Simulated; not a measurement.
**How far is PAW off for LiCl?**

```
Li Cl
1.0
     0.00000    2.56476    2.56476
     2.56476    0.00000    2.56476
     2.56476    2.56476    0.00000
Li Cl
1 1
Cartesian
  0.0000 0.0000 0.0000
  2.5648 2.5648 2.5648
```

Atoms are numbered in the order listed.

The cell is COD entry 1011314, as deposited and not checked against the literature; nothing was relaxed. It is an old determination, and later ones may differ.

Levels of theory: DFT, PBE, PAW with the program's default frozen-core files, scalar-relativistic; DFT, PBE, all-electron LAPW, scalar-relativistic.

For PAW: a Γ-centred 9×9×9 k mesh, Fermi–Dirac smearing of 0.03 eV, cutoff 420 eV, no spin polarisation. LAPW targets a basis error of 0.25 meV/atom. The runs share mesh, smearing and spin set-up. Plane-wave (PAW) pressures include the program's estimate of the Pulay term.

Stress and pressure are positive in compression.

Levels count from the top of the valence band.

PAW results:

```
                      quantity     PAW
                pressure (GPa)    0.40
                 band gap (eV)   6.326
highest filled level at Γ (eV)  -0.002
  lowest empty level at Γ (eV)   6.326
highest filled level at K (eV)  -0.829
  lowest empty level at K (eV)   8.038
```

**Question.** What does LAPW (all electrons) give for the same quantities?

**Answer.** 
| quantity | LAPW |
| --- | --- |
| pressure (GPa) | 0.40 |
| band gap (eV) | 6.323 |
| highest filled level at Γ (eV) | -0.002 |
| lowest empty level at Γ (eV) | 6.323 |
| highest filled level at K (eV) | -0.829 |
| lowest empty level at K (eV) | 8.036 |

Of two timed runs behind this (inputs of 2 atoms), the shorter took 3.5 s of wall time and the longer 7.6 s, on one thread (processor not recorded). The program was a development build.
